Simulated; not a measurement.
**KCoF3: the effect of fixed moment**

KCoF3:

```
Co K F
1.0
     4.07100    0.00000    0.00000
     0.00000    4.07100    0.00000
     0.00000    0.00000    4.07100
Co K F
1 1 3
Direct
  0.50000 0.50000 0.50000
  0.00000 0.00000 0.00000
  0.50000 0.50000 0.00000
  0.50000 0.00000 0.50000
  0.00000 0.50000 0.50000
```

Alike in all runs:

```yaml
Program: an electronic-structure code
Task: single point
Functional: PBE
Potentials_or_basis: built-in PAW
Cutoff: "420 eV (not typed: the program's choice for these potentials)"
k_mesh: 6 × 6 × 6
Occupations: fermi-dirac, width 0.05 eV
```

Problem. One run gave: energy over the lowest run 25.3 meV/atom; pressure 0.7 GPa. Which fixed moment did it use?
A. 1.5
B. 1
C. 0
D. 3
E. 2.5

Solution. E.

```tsv
fixed moment	spin	starting moments	energy over the lowest run (meV/atom)	pressure (GPa)
0	collinear spin, program default start	-	160.3	-3.4
0.5	collinear spin, ferromagnetic start	[0.5, 0.0, 0.0, 0.0, 0.0] μB	146.2	-3.1
1	collinear spin, ferromagnetic start	[1.0, 0.0, 0.0, 0.0, 0.0] μB	107.4	-2.4
1.5	collinear spin, ferromagnetic start	[1.5, 0.0, 0.0, 0.0, 0.0] μB	78.7	-1.8
2	collinear spin, ferromagnetic start	[2.0, 0.0, 0.0, 0.0, 0.0] μB	53.0	-0.6
2.5	collinear spin, ferromagnetic start	[2.5, 0.0, 0.0, 0.0, 0.0] μB	25.3	0.7
3	collinear spin, ferromagnetic start	[3.0, 0.0, 0.0, 0.0, 0.0] μB	0.0	2.2
4	collinear spin, ferromagnetic start	[4.0, 0.0, 0.0, 0.0, 0.0] μB	507.3	7.6
```

Caveats: the total moment is fixed, so each spin has its own Fermi level; the thresholds are loose for stress; a cell with one magnetic atom can't hold antiferromagnetic order, which such compounds often take (some runs).

Run times: 8 timed runs behind this (PBE single point; inputs of 5 atoms) took 3.5 to 5.9 s of wall time each (median 4.9 s), on 2 threads of Intel Xeon Platinum 8259CL (Skylake/Cascade Lake). Launch command: `dft run input.yaml --threads 2 --pin off --max-ram 5632MiB --backend cpu --events-out ev --progress --plain --runs-dir out`. The hosts were shared, so the times are rough. The program was a development build.
